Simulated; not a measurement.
# Structures of SbO₂: which is lowest?

Plane-wave DFT with scalar-relativistic PAW potentials, cutoff 420 eV, Γ-centred meshes chosen by cell and gap, Gaussian smearing with energies taken to zero width. Every cell was relaxed (cell and atoms) in a run of its own, within the symmetry of its start. Functional: PBEsol.

Relaxed structures (starts from databases or built by putting these elements on another compound's sites):
A. C2/c, 12 atoms in the computed cell, a = 12.067 Å, b = 4.870 Å, c = 5.407 Å, β = 104.7°; sites (symmetry × multiplicity) Sb -1 × 4 + 2 × 4, O 1 × 8 + 1 × 8; start: database
B. Pnma, 12 atoms in the computed cell, a = 10.109 Å, b = 3.329 Å, c = 5.668 Å; sites (symmetry × multiplicity) Sb .m. × 4, O .m. × 4 + .m. × 4; start: built

Task: Rank them by energy. Could pressure change the order?

Result:
```tsv
structure	group	E − E(lowest) (meV/atom)	V (Å³/atom)	gap on mesh (eV)
A	C2/c	0.0	12.80	2.30
B	Pnma	275	15.90	0.00
```

A is lowest, 275 meV/atom under B. The lowest is also the densest of these, so pressure wouldn't bring one of the others in at first order. Other structures may lie lower than all of these, and vibrations aren't counted.

Spin-orbit coupling is left out, which matters for the bands of heavy elements.

Of two timed runs behind this (PBEsol cell relaxation; inputs of 12 atoms), the shorter took 3.7 min of wall time and the longer 4.3 min, on 2 threads of Arm Neoverse V1. Launch command of the longer: `dft run input.yaml --threads 2 --pin off --max-ram 5120MiB --backend cpu --events-out ev --progress --plain --runs-dir out`. The hosts were shared, so the times are rough. The program was a development build.
